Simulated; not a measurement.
# GdSi2Ru2 (I4/mmm): a series of runs, part 2 of 2

### 3 Relaxation of cell and atoms, PBEsol, collinear spin, ferromagnetic start

The input, input.yaml:

```yaml
crystal:
  lattice:
    - [-2.0880941803, 2.0880941803, 4.8035851162]
    - [2.0880941803, -2.0880941803, 4.8035851162]
    - [2.0880941803, 2.0880941803, -4.8035851162]
  atoms:
    - { symbol: Gd, position: [0.0, 0.0, 0.0], spin: 7.0 }
    - { symbol: Ru, position: [0.75, 0.25, 0.5], spin: 1.0 }
    - { symbol: Ru, position: [0.25, 0.75, 0.5], spin: 1.0 }
    - { symbol: Si, position: [0.63350011, 0.63350011, 0.0] }
    - { symbol: Si, position: [0.36649989, 0.36649989, 0.0] }
hamiltonian:
  xc: pbesol
  pseudopotentials: { kind: paw }
magnetization:
  spin_polarized: true
kpoints:
  mp_grid: { grid: [9, 9, 9] }
scf:
  occupations: { method: fermi_dirac, width: 0.05 }
output:
  forces: true
  stress: true
  eigenvalues: true
relax:
  f_tol: 0.01
  max_steps: 40
  cell: { stress_tol: 0.05 }
```

Potentials or basis: built-in PAW.

Launch:

```
$ dft run input.yaml --threads 2 --pin off --max-ram 5632MiB --backend cpu --events-out ev --progress --plain --runs-dir out
```

What it wrote:

```text
Warning: RAYON_NUM_THREADS=2 ignored (pool sized by the plan → 2); use --threads N
Engine: dft, x86_64-unknown-linux-gnu
Pseudopotentials: kind: paw
Pseudopotential: Gd, paw, valence charge 18, recommended cutoff 420 eV (normal), Gd.paw
Pseudopotential: Ru, paw, valence charge 16, recommended cutoff 420 eV (normal), Ru.paw
Pseudopotential: Si, paw, valence charge 4, recommended cutoff 420 eV (normal), Si.paw
Functional definition: PBEsol
  exchange = pbesol_x
  correlation = pbesol_c
Crystal: 5 atoms, lattice volume = 83.777 Å³
Basis set: ecut = 420 eV, 1637 PW (Γ), exchange–correlation on 80×80×80 points (8 copies of the dense FFT grid, shifted against one another)
Bands: 41, of which v1, the nominal top of the filled ones, is band 29 counted from 1 (28 counted from 0)
Symmetry: 16 space group operations
Space group: I4/mmm (ITA 139), of the structure as read, at distance tolerance 4.4e-5 Å
Magnetic group: BNS 139.531 (UNI 1191), of the structure as read, at distance tolerance 4.4e-5 Å
k-points: 75 of 729
Non-local potential: Gd, projectors of the file, l = 0: 3, l = 1: 2, l = 2: 2, l = 3: 3
Non-local potential: Ru, projectors of the file, l = 0: 3, l = 1: 2, l = 2: 2, l = 3: 1
Non-local potential: Si, projectors of the file, l = 0: 2, l = 1: 2, l = 2: 2
PAW form: soft (Blöchl's): semilocal exchange-correlation on the pseudo side does not see the compensation charge
PAW frozen core: Gd, regenerated for the run's functional, and the local potential with it (the file was generated under x = pbe(κ = 0.804, μ = 0.2195149727645171), c = pbe(β = 0.06672455060314922))
PAW frozen core: Ru, regenerated for the run's functional, and the local potential with it (the file was generated under x = pbe(κ = 0.804, μ = 0.2195149727645171), c = pbe(β = 0.06672455060314922))
PAW frozen core: Si, regenerated for the run's functional, and the local potential with it (the file was generated under x = pbe(κ = 0.804, μ = 0.2195149727645171), c = pbe(β = 0.06672455060314922))
[... 118 lines left out ...]
  E_nonlocal   = 1034.947227
  E_hartree    = 2148.306888
  E_xc         = -725.781079
  E_vxc        = -831.039166  (∫ρ·V_xc dr)
  E_paw        = -14145.225354  (= ΣΔE_a)
  E_vpaw       = -557.847050  (= ΣTr[D̂ρ^β])
  E_aug_tail   = -0.000364  (compensation charges beyond the density's cutoff)
  E_ewald      = -6274.370272
  E_core_change = 1.230884  (= ΣΔE_core)
  E_smearing   = -0.020199  (= −TS)
  E_closure    = -0.000000  (closes the sum)
  Σ components = -22108.570201   (vs F -22108.570201, Δ=0.00e0)
--- Forces (eV/Å), atoms counted from 1 ---
  atom   1  Gd     0.00000000     0.00000000    -0.00000000
  atom   2  Ru     0.00000000     0.00000000     0.00000000
  atom   3  Ru     0.00000000     0.00000000     0.00000000
  atom   4  Si     0.00000000    -0.00000000    -0.00043020
  atom   5  Si     0.00000000     0.00000000     0.00043020
  max |Σ_I F_I| component: 1.65e-17 eV/Å
--- Stress (GPa, compression-positive) ---
        0.002033      -0.000000       0.000000
       -0.000000       0.002033      -0.000000
       -0.000000      -0.000000      -0.008489
  P = ⅓ Tr σ = -0.0015 GPa (-0.015 kbar)
--- Band table (eV; the first three rows and the last of 150) ---
  k-point 0 ↑: bands = ["-56.1360", "-56.0945", "-28.7330", "-26.3638", "-26.3638", "-26.1364", "-26.1348", "-26.1348", "-26.0806", "-6.1820", "-6.1820", "-6.1017", "5.4834", "8.4629", "10.1498", "11.4887", "11.4887", "11.6668", "11.6976", "11.6976", "11.7164", "11.7904", "11.9777", "12.1880", "12.1880", "14.0070", "14.1802", "14.1802", "15.1206", "15.3546", "15.3638", "15.3638", "15.4220", "15.8302", "17.3325", "18.8445", "19.2928", "19.2928", "20.0558", "20.9033", "22.2147"]
  k-point 1 ↑: bands = ["-56.1335", "-56.0969", "-28.7324", "-26.3679", "-26.3347", "-26.1658", "-26.1329", "-26.1321", "-26.0838", "-6.1969", "-6.1925", "-6.1002", "5.7074", "8.5589", "10.3563", "11.3430", "11.5502", "11.6669", "11.6992", "11.7037", "11.7055", "11.7901", "11.8411", "12.2491", "12.3340", "13.3602", "13.7110", "14.8034", "14.8767", "15.3224", "15.3263", "15.3290", "15.3627", "15.6843", "17.5001", "17.6466", "19.4815", "19.6593", "21.0440", "21.4755", "21.8450"]
  k-point 2 ↑: bands = ["-56.1273", "-56.1029", "-28.7308", "-26.3780", "-26.2604", "-26.2437", "-26.1251", "-26.1241", "-26.0917", "-6.2311", "-6.2189", "-6.0965", "6.2685", "8.7929", "10.5053", "11.3023", "11.6356", "11.6611", "11.6711", "11.6939", "11.7273", "11.7891", "11.8019", "12.4856", "12.5250", "12.6850", "12.9575", "14.5780", "14.9190", "14.9831", "15.0228", "15.0806", "15.4868", "15.6523", "17.1307", "17.7409", "19.6336", "20.3941", "20.8646", "21.5395", "21.9393"]
  k-point 74 ↓: bands = ["-56.1378", "-56.0988", "-26.3585", "-26.3574", "-26.1725", "-26.1427", "-26.1420", "-26.0920", "-25.6533", "-3.9721", "-3.9495", "-3.9487", "6.7632", "7.2271", "10.5252", "11.8880", "11.8932", "12.1508", "13.1001", "13.1963", "13.4688", "13.9093", "15.6142", "15.7528", "15.9796", "16.7714", "16.7887", "16.8407", "16.9254", "17.0046", "17.0053", "17.0709", "17.5678", "17.9091", "18.7890", "19.1284", "19.8232", "20.4166", "20.6734", "20.9608", "21.9464"]
--- Relaxed structure (5 steps of the walk, 5 accepted, 1 SCFs on fresh bases) ---
  F+E_penalty+E_count = -22108.57020071 eV   max|allowed force component| = 4.302e-4 eV/Å   (the final SCF, on the basis selected at the relaxed cell)
  cell:  # Å, volume = 82.0861 Å³
    - [-2.0719405873318224, 2.0719405873318224, 4.7803016159970015]
    - [2.0719405873318224, -2.0719405873318224, 4.7803016159970015]
    - [2.0719405873318224, 2.0719405873318224, -4.7803016159970015]
  atoms:
    - { symbol: Gd, position: [-7.222619914140717e-20, -7.222619914140676e-20, 6.0292484197460835e-34] }
    - { symbol: Ru, position: [0.75, 0.25000000000000006, 0.5] }
    - { symbol: Ru, position: [0.25000000000000006, 0.75, 0.5] }
    - { symbol: Si, position: [0.6319345899465473, 0.6319345899465473, -9.39316816522195e-34] }
    - { symbol: Si, position: [0.36806541005345267, 0.36806541005345267, -3.6733816262048222e-34] }
```

It took 9.8 min on 2 threads of Intel Xeon at 2.50GHz (Skylake/Cascade Lake), shared host; peak memory 0.74 GiB.

What came out:

| Property | Result |
| --- | --- |
| Free energy | -22108.5702 eV |
| Relaxed volume | 16.42 Å³/atom |
| Relaxed cell | a = 5.607 Å, b = 5.607 Å, c = 5.607 Å, α = 136.63°, β = 136.63°, γ = 63.01° |
| Space group after relaxing (to 0.05 Å) | I4/mmm (No. 139) |
| Energy gained by relaxing | 3.5 meV/atom |
| Ionic steps | 6 |
| Pressure after relaxing | 0.0 GPa |
| Band gap on the k mesh | none (metal or under the smearing width) |
| Net moment | 7.09 μB per cell |
| Absolute moment | 7.15 μB per cell |
| Site moments | Gd +6.98; Ru -0.00; Si -0.00 μB |

The path:
```csv
step,energy change (eV),largest force (eV/Å),volume (Å³)
1,0.0000,0.0339,83.78
2,-0.0156,0.0317,81.52
3,-0.0178,0.0185,82.11
4,-0.0178,0.0023,82.12
5,-0.0178,0.0004,82.09
6,-0.0174,0.0004,82.09
```

Final structure:
```yaml
crystal:
  lattice:
    - [-2.07194, 2.07194, 4.78030]
    - [2.07194, -2.07194, 4.78030]
    - [2.07194, 2.07194, -4.78030]
  atoms:
    - { symbol: Gd, position: [0.00000, 0.00000, 0.00000] }
    - { symbol: Ru, position: [0.75000, 0.25000, 0.50000] }
    - { symbol: Ru, position: [0.25000, 0.75000, 0.50000] }
    - { symbol: Si, position: [0.63193, 0.63193, 0.00000] }
    - { symbol: Si, position: [0.36807, 0.36807, 0.00000] }
```

Caveat: the plane-wave basis is chosen anew once the cell has moved, so the energies of steps on either side of that aren't comparable; spin-orbit coupling is left out, which moves the levels of the heavy elements; without U or exact exchange the f levels are misplaced, which can shift volumes; the PAW data sets come from PBE, with cores solved anew for the run's functional, which leaves a small shift of forces and pressure. The state reached can hang on the start; a lower one may exist.

### 4 Relaxation of cell and atoms, PBEsol+D3(BJ), collinear spin, ferromagnetic start

Changes to input.yaml since step 3:

```diff
@@ -14,2 +14,3 @@
   pseudopotentials: { kind: paw }
+  dispersion: d3bj
 magnetization:
```

Launch:

```
$ dft run input.yaml --threads 2 --pin off --max-ram 5632MiB --backend cpu --events-out ev --progress --plain --runs-dir out
```

Run time: 8.9 min. Hardware: 2 threads of Intel Xeon at 2.50GHz (Skylake/Cascade Lake), shared host; peak memory 0.73 GiB.

Results (log left out):

```yaml
Free_energy: -22111.1330 eV
Relaxed_volume: 15.91 Å³/atom
Relaxed_cell: a = 5.540 Å, b = 5.540 Å, c = 5.540 Å, α = 136.51°, β = 136.51°, γ = 63.20°
Space_group_after_relaxing_to_0.05_Å: I4/mmm (No. 139)
Energy_gained_by_relaxing: 22.2 meV/atom
Ionic_steps: 7
Pressure_after_relaxing: 0.0 GPa
Band_gap_on_the_k_mesh: none (metal or under the smearing width)
Net_moment: 7.09 μB per cell
Absolute_moment: 7.15 μB per cell
Site_moments: Gd +6.98; Ru -0.00; Si -0.00 μB
```

The path:
```csv
step,energy change (eV),largest force (eV/Å),volume (Å³)
1,0.0000,0.0393,83.78
2,-0.0965,0.0492,78.09
3,-0.1119,0.0333,79.69
4,-0.1121,0.0169,79.55
5,-0.1121,0.0017,79.56
6,-0.1121,0.0000,79.54
7,-0.1110,0.0001,79.54
```

Final structure:
```yaml
crystal:
  lattice:
    - [-2.05280, 2.05280, 4.71900]
    - [2.05280, -2.05280, 4.71900]
    - [2.05280, 2.05280, -4.71900]
  atoms:
    - { symbol: Gd, position: [0.00000, 0.00000, 0.00000] }
    - { symbol: Ru, position: [0.75000, 0.25000, 0.50000] }
    - { symbol: Ru, position: [0.25000, 0.75000, 0.50000] }
    - { symbol: Si, position: [0.63028, 0.63028, 0.00000] }
    - { symbol: Si, position: [0.36972, 0.36972, 0.00000] }
```

Levels at points of the mesh, in eV from the Fermi level:
Spin up:
| k point | band 28 | band 29 | band 30 | band 31 | band 32 | band 33 | band 34 | band 35 | band 36 | band 37 |
| --- | --- | --- | --- | --- | --- | --- | --- | --- | --- | --- |
| (0.00, 0.00, 0.00) | -1.66 | -0.73 | -0.53 | -0.50 | -0.50 | -0.48 | 0.01 | 1.58 | 3.05 | 3.45 |
Spin down:
| k point | band 21 | band 22 | band 23 | band 24 | band 25 | band 26 | band 27 | band 28 | band 29 | band 30 |
| --- | --- | --- | --- | --- | --- | --- | --- | --- | --- | --- |
| (0.00, 0.00, 0.00) | -1.60 | -1.03 | -0.46 | -0.27 | -0.27 | -0.15 | 0.18 | 0.88 | 0.88 | 1.11 |

Caveat: the plane-wave basis is chosen anew once the cell has moved, so the energies of steps on either side of that aren't comparable; spin-orbit coupling is left out, which moves the levels of the heavy elements; without U or exact exchange the f levels are misplaced, which can shift volumes; pairwise dispersion overbinds metals, which lowers pressure and volume; the PAW data sets come from PBE, with cores solved anew for the run's functional, which leaves a small shift of forces and pressure. The state reached can hang on the start; a lower one may exist.

### 5 Summary

```csv
task,level,spin,cell,k mesh,gap on the mesh (eV),pressure (GPa),moment (μB),relaxed volume (Å³/atom)
single point,PBEsol,"non-collinear, random start",as given,7 × 7 × 7,none,-3.1,7.08,-
relaxation of cell and atoms,PBEsol,"collinear, ferromagnetic start",relaxed,9 × 9 × 9,none,0.0,7.09,16.42
relaxation of cell and atoms,PBEsol+D3(BJ),"collinear, ferromagnetic start",relaxed,9 × 9 × 9,none,0.0,7.09,15.91
```

Alike in all rows: potentials or basis built-in PAW; cutoff (eV) 420; smearing fermi-dirac 0.05 eV.

Caveats: spin-orbit coupling is left out, which moves the levels of the heavy elements; without U or exact exchange the f levels are misplaced, which can shift volumes; the PAW data sets come from PBE, with cores solved anew for the run's functional, which leaves a small shift of forces and pressure; the plane-wave basis is chosen anew once the cell has moved, so the energies of steps on either side of that aren't comparable (some runs); pairwise dispersion overbinds metals, which lowers pressure and volume (some runs).

Absolute energies hang on the potentials; compare differences alone.
